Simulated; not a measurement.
InGaAs2 under pressure: fit and missing row

InGaAs2, P-4m2, a = 4.209 Å, c = 6.000 Å. The structure is a Materials Project entry; whether it is the stable form wasn't checked. The program: PBE, PAW, 420 eV, Γ-centred 10×10×8 mesh on 4 atoms, Gaussian smearing 0.10 eV; no spin polarisation. Cell and atoms are relaxed at each pressure, and no other structure is tried, so the rows at high pressure may lie past a change of phase.

```
V (Å³/atom) P (GPa)
     18.915    40.03
     21.279    20.00
          ?    10.00
     24.584     5.00
     25.674     2.00
     26.573     0.00
     27.689    -2.00
```

Take V0 = 26.573 Å³/atom, fit the third-order Birch–Murnaghan form to the other rows, and predict the missing volume.

With the Eulerian strain f = ½[(V0/V)^(2/3) − 1] and y = P/[3f(1 + 2f)^(5/2)], the form is the line y = B0 + 1.5 B0 (B0′ − 4) f. Rows (f, y): 0.12718, 59.5; 0.07982, 57.7; 0.02662, 55.0; 0.01160, 54.3; -0.01353, 52.8. Means f = 0.04634, y = 55.860; Σ(Δf)² = 0.01284, ΣΔfΔy = 0.6102; the slope is their ratio. y = 53.66 + 47.54 f GPa, so B0 = 53.7 GPa and B0′ = 4 + 2 × (47.54)/(3 × 53.66) = 4.59. P = 10.00 GPa is met at f = 0.04751 (y = 55.92), so V = V0 (1 + 2f)^(−3/2) = 23.190 Å³/atom. The run gave 23.198 Å³/atom, so the fit is 0.008 Å³/atom too low, within twice the rms miss on the fitted rows (0.007 Å³/atom).

The mesh isn't the same in all rows (10×10×8, 12×12×8).

Timing: 10 of the runs behind this (inputs of 4 atoms) took 64 s to 4.3 min of wall time each (median 2.9 min), on one thread of Arm Neoverse V1 or Intel Xeon 6975P-C (Granite Rapids). Of these: PBE cell relaxation, 80 s. Launch command: `dft run input.yaml --threads 1 --pin off --max-ram 2560MiB --backend cpu --events-out ev --progress --plain --runs-dir out`. The hosts were shared with other jobs. The program was a development build.
